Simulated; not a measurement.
## What strain does to CsGeCl3 (R3m)

A 5-atom cell of CsGeCl3 (R3m) from a materials database, relaxed with r2SCAN in a plane-wave code. The symmetry is R3m (No. 160, trigonal); conventional cell a = 7.715 Å, c = 9.498 Å, 32.64 Å³ an atom. Cs is surrounded by 12 Cl at 3.87–3.89 Å; Ge is surrounded by 6 Cl at 2.37–3.10 Å; Cl is surrounded by 2 Ge at 2.37–3.10 Å and 4 Cs at 3.87–3.89 Å.

The axes x, y and z are those of this cell:
```xyz
5
Lattice="3.8577 2.2272 3.1661 -3.8577 2.2272 3.1661 0.0000 -4.4544 3.1661" Properties=species:S:1:pos:R:3 pbc="T T T"
Cs    0.0000    0.0000    9.4796
Ge    0.0000    0.0000    4.8915
Cl    0.0000   -2.0074    6.1516
Cl   -1.7385    1.0037    6.1516
Cl    1.7385    1.0037    6.1516
```

Unstrained: With PBE the gap is 2.129 eV and direct, at T. With r2SCAN the gap is 2.432 eV and direct, at T. HSE06 gives a direct gap of 2.877 eV at T. Meshes: PBE 6×6×6, r2SCAN 6×6×6, HSE06 4×4×4. Strains are changes of length per length, and xy shears are angles. After each strain the atoms were relaxed again with r2SCAN within the symmetry that the strain leaves, so tilts or polar shifts that break it weren't tested; points keep the names that they have in the unstrained zone. Calculated for a static, non-magnetic cell.

Changes of the least gap in eV (an overlap counts as a negative gap):
```json
{"strain": "epitaxial -1.05 % in the xy plane, free normal strain +1.28 %", "volume change (%)": "-0.8", "space group": "R3m", "PBE": "-0.101", "r2SCAN": "-0.108", "HSE06": "-0.111", "energy rise, r2SCAN (meV/atom)": "0.2"}
{"strain": "uniaxial +0.9 % along x", "volume change (%)": "+0.9", "space group": "Cm", "PBE": "+0.058", "r2SCAN": "+0.068", "HSE06": "+0.071", "energy rise, r2SCAN (meV/atom)": "0.3"}
{"strain": "xy shear, engineering strain (angle) +5.4 %", "volume change (%)": "-0.1", "space group": "P1", "PBE": "-0.029", "r2SCAN": "-0.023", "HSE06": "–", "energy rise, r2SCAN (meV/atom)": "2.1"}
```

Epitaxial -1.05 % in the xy plane, free normal strain +1.28 %. HSE06: the gap goes from 2.877 to 2.766 eV (-0.111 eV). Stress change with r2SCAN, compression positive: xx +0.17, yy +0.17, zz 0.00 GPa.

Uniaxial +0.9 % along x, other directions held. PBE: the gap goes from 2.129 to 2.187 eV (+0.058 eV); least and direct gap lie within 0.04 eV, so its kind isn't settled. HSE06: the gap goes from 2.877 to 2.948 eV (+0.071 eV). Stress change with r2SCAN, compression positive: xx -0.17, yy -0.05, zz -0.08, yz -0.04 GPa.

Xy shear, engineering strain (angle) +5.4 %. r2SCAN: the gap goes from 2.432 to 2.409 eV (-0.023 eV); least and direct gap lie within 0.04 eV, so its kind isn't settled. Stress change with r2SCAN, compression positive: xx +0.07, yy +0.05, zz +0.03, xy -0.38, xz -0.25 GPa.

Spin-orbit coupling is left out.

The meshes of the hybrids are coarse, so their gaps aren't converged to the digits shown.

Wall-clock times with 5 atoms in the input: PBE single point (4 runs), 8.1 to 34 s each; r2SCAN single point (4 runs), 16 to 55 s each; HSE06 single point (3 runs), 3.5 to 5.7 min each. They ran on 4 threads of AMD EPYC (Zen 3). Launch command: `dft run input.yaml --threads 4 --pin off --max-ram 4608MiB --backend cpu --events-out ev --progress --plain --runs-dir out`. Each time covers all that its run computed. The hosts were shared, and the program was a development build.
